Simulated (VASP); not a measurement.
# P2W: single point with PBE

The system is P2W.

```
P W
1.0
     1.58245   -5.57995    0.00000
     1.58245    5.57995    0.00000
     0.00000    0.00000    4.97320
P W
4 2
Direct
  0.57010 0.42990 0.11670
  0.42990 0.57010 0.61670
  0.70200 0.29800 0.80030
  0.29800 0.70200 0.30030
  0.90686 0.09314 0.00000
  0.09314 0.90686 0.50000
```

```yaml
Program: VASP 6.6.1
Task: single point
Functional: PBE
Potentials_or_basis: VASP PAW PBE potentials, release 64 (P, W_sv)
Cutoff: 520 eV
k_mesh: 8 × 8 × 4
Occupations: gaussian, width 0.1 eV
Spin: no spin polarisation
Dipole_correction: no
Further_INCAR_settings: ALGO = Fast; EDIFF = 1e-06; NBANDS = 33
```

```json
{
  "Pressure": "3.6 GPa",
  "Largest force": "0.090 eV/Å",
  "Band gap on the k mesh": "none (metal or under the smearing width)"
}
```

Forces in eV/Å, atoms in the order of the input:
```
P    0.000  0.004  0.016
P    0.000 -0.004  0.016
P    0.000 -0.087 -0.020
P    0.000  0.087 -0.020
W    0.000  0.045  0.005
W    0.000 -0.045  0.005
```

Stress tensor (GPa, compression positive):
```
3.45 0.00 0.00
0.00 3.71 0.00
0.00 0.00 3.59
```

Levels at points of the mesh, in eV from the Fermi level:
```tsv
k point	band 21	band 22	band 23	band 24	band 25	band 26	band 27	band 28
(0.00, 0.00, 0.00)	-2.26	-1.65	-1.30	-1.03	0.18	1.19	1.24	1.87
(0.50, 0.00, 0.00)	-3.08	-2.89	-1.76	0.12	1.00	2.20	2.66	2.74
(0.50, 0.50, 0.00)	-1.83	-1.59	-1.31	-0.89	-0.23	0.39	0.93	2.09
(0.00, 0.00, 0.50)	-1.28	-1.28	-0.30	-0.30	0.86	0.86	1.83	1.83
(0.50, 0.00, 0.50)	-3.45	-3.45	-1.13	-1.13	1.20	1.20	2.56	2.56
(0.50, 0.50, 0.50)	-1.88	-1.88	-1.26	-1.26	0.90	0.90	2.64	2.64
```

Wall time 4.5 min on 1 thread of Intel(R) Xeon(R) Platinum 8375C CPU @ 2.90GHz (Ice Lake), on a shared host, peak memory 0.38 GiB.

The run has no spin-orbit coupling, so splittings on W are missing.
